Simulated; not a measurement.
CsH and its free atoms, a cohesive energy from free atoms

Program: the program's Python interface.

At the Python prompt:
```pycon
>>> from collections import Counter
>>> import warnings
>>> import dft as az
>>> config = {
...     "functional": "pbesol",
...     "max_scf": 100,
...     "cutoff_ev": 520,
...     "kspacing": 0.52,
...     "filling": "cold",
...     "width_ev": 0.02,
... }
>>> def counts(outcome):
...     return Counter(site.symbol for site in outcome.lattice.sites)
...
>>> UNPAIRED = {"Cs": 1, "H": 1}  # unpaired electrons of the free atoms
>>> def solve(name, crystal):
...     calc = (
...         crystal.calculation()
...         .mixing("broyden", preconditioner="kerker_dos")
...         .functional(config["functional"])
...         .scf(max_iterations=config["max_scf"], self_checks="high")
...         .basis(config["cutoff_ev"])  # cutoff of the orbital basis
...         .kpoints(spacing=config["kspacing"])  # the mesh must be finer for metals
...         .occupations(config["filling"], width=config["width_ev"])
...     )
...     if name.endswith(" atom"):
...         calc = calc.kpoints(1, 1, 1).occupations("fermi_dirac", width=0.01)
...         if UNPAIRED[name.split()[0]]:
...             calc = calc.spin("collinear")
...         return calc.run(threads=1, pin="off")
...     calc = calc.relax(force_tolerance=0.02, max_steps=60, cell=True)
...     return calc.run(threads=1, pin="off")
...
>>> warnings.simplefilter("ignore", az.DeckWarning)
>>> phases = {}
>>> csh = (
...     az.Lattice.of((0.0, 3.188, 3.188), (3.188, 0.0, 3.188), (3.188, 3.188, 0.0))
...     .atom("Cs", (0.0, 0.0, 0.0))
...     .atom("H", (0.5, 0.5, 0.5))
... )
>>> phases["CsH"] = csh
>>> # a box with unlike edges lets an open shell break the spherical symmetry
>>> for element, moment in UNPAIRED.items():
...     phases[f"{element} atom"] = az.Lattice.orthorhombic(9.0, 9.5, 10.0).atom(element, (0.5, 0.5, 0.5), moment=moment or None)
...
>>> done = {}
>>> for name, crystal in phases.items():
...     done[name] = solve(name, crystal)
...     print(f"{name}: {done[name].report['energy_sigma0_ev']:.4f} eV, {len(done[name].lattice.sites)} atoms")
...
CsH: -5601.7996 eV, 2 atoms
Cs atom: -5585.2079 eV, 1 atoms
H atom: -13.2986 eV, 1 atoms
>>> for element in UNPAIRED:
...     atom = done[f"{element} atom"].report
...     print(f"{element} atom: {atom['energy_sigma0_ev']:.4f} eV, moment {atom['magnetization_mub']:.2f} muB")
...
Cs atom: -5585.2079 eV, moment 1.00 muB
H atom: -13.2986 eV, moment 1.00 muB
>>> solid = done["CsH"]
>>> n = counts(solid)
>>> binding = (sum(k * done[f"{e} atom"].report["energy_sigma0_ev"] for e, k in n.items()) - solid.report["energy_sigma0_ev"]) / sum(n.values())
>>> print(f"cohesive energy {binding:.3f} eV/atom = {96.4853 * binding:.0f} kJ/mol of atoms (no zero-point energy)")
cohesive energy 1.647 eV/atom = 159 kJ/mol of atoms (no zero-point energy)
```

What to keep in mind:
- The settings weren't tested for convergence.
- The magnetic order follows from the starting moments and needn't be the lowest.
- The k-point mesh is coarse, and energy and stress weren't tested for convergence.
- The cells come from databases of deposited and of computed structures, and not all need be stable phases.
- Free atoms in a box carry small image and symmetry errors, and spin-orbit coupling is left out.
- The script silences the warnings on its input, which a real study should read.
- The whole script took 56 s on 1 thread of Arm Neoverse V1 (shared host), peak memory 0.86 GiB.

(Lines on the test bed's own set-up are left out of the output.)
